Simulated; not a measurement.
How far is PAW off for ScPt$_{3}$?

```xyz
4
Lattice="3.9540 0.0000 0.0000 0.0000 3.9540 0.0000 0.0000 0.0000 3.9540" Properties=species:S:1:pos:R:3 pbc="T T T"
Sc    0.0000    0.0000    0.0000
Pt    0.0000    1.9770    1.9770
Pt    1.9770    0.0000    1.9770
Pt    1.9770    1.9770    0.0000
```

Atoms are numbered in the order listed.

The conventional cell has a = 3.954 Å, b = 3.954 Å, c = 3.954 Å, α = 90.00°, β = 90.00°, γ = 90.00°. Sc (atom 1) has 12 Pt at 2.80 Å as nearest neighbours. Pt (atom 2) is surrounded by 4 Sc at 2.80 Å and 8 Pt at 2.80 Å.

The cell is COD entry 1523300, as deposited and not checked against the literature; nothing was relaxed.

Spin polarisation is left out, and whether a magnetic state lies lower isn't shown here.

No spin–orbit coupling, which matters for the heavy atoms here.

Levels of theory: DFT, PBEsol, PAW with the program's default frozen-core files, scalar-relativistic; DFT, PBEsol, all-electron PAW with datasets made for the crystal, scalar-relativistic; DFT, PBEsol, all-electron LAPW, scalar-relativistic.

For PAW: a Γ-centred 9×9×9 k mesh, Fermi–Dirac smearing of 0.03 eV, cutoff 420 eV, no spin polarisation; the PAW files were made with PBE, and the program remakes their frozen cores for this functional. The crystal-made all-electron datasets (AE datasets) take a cutoff of 260 eV at this cell. LAPW targets a basis error of 0.5 meV/atom. The runs share mesh, smearing and spin set-up. Plane-wave (PAW) pressures include the program's estimate of the Pulay term.

Stress and pressure are positive in compression.

No spin–orbit coupling: at heavy atoms the gradients can be off by tens of per cent for that reason.

In a metal, gradients converge slowly with the k mesh: the values move by tens of per cent from one mesh to another, at times in sign, so only the comparison on one mesh counts.

Levels count from the Fermi level.

```
                                               quantity     PAW  AE datasets    LAPW
                                         pressure (GPa)   -0.25        -0.25   -0.26
                         highest filled level at R (eV)  -0.426       -0.431  -0.431
                           lowest empty level at R (eV)   0.047        0.048   0.048
                         highest filled level at X (eV)  -0.808       -0.808  -0.808
                           lowest empty level at X (eV)   0.496        0.497   0.496
largest principal field gradient Vzz at Pt2 (10²¹ V/m²)   -5.02        -5.02       –
```

Timing: 3 timed runs behind this (inputs of 4 atoms) took 31 s to 2.9 min of wall time each, on one thread of Arm Neoverse V1. Launch command: `dft run input.yaml --threads 1 --pin off --max-ram 4096MiB --backend cpu --events-out ev --progress --plain --runs-dir out`. The hosts were shared, and the program was a development build.
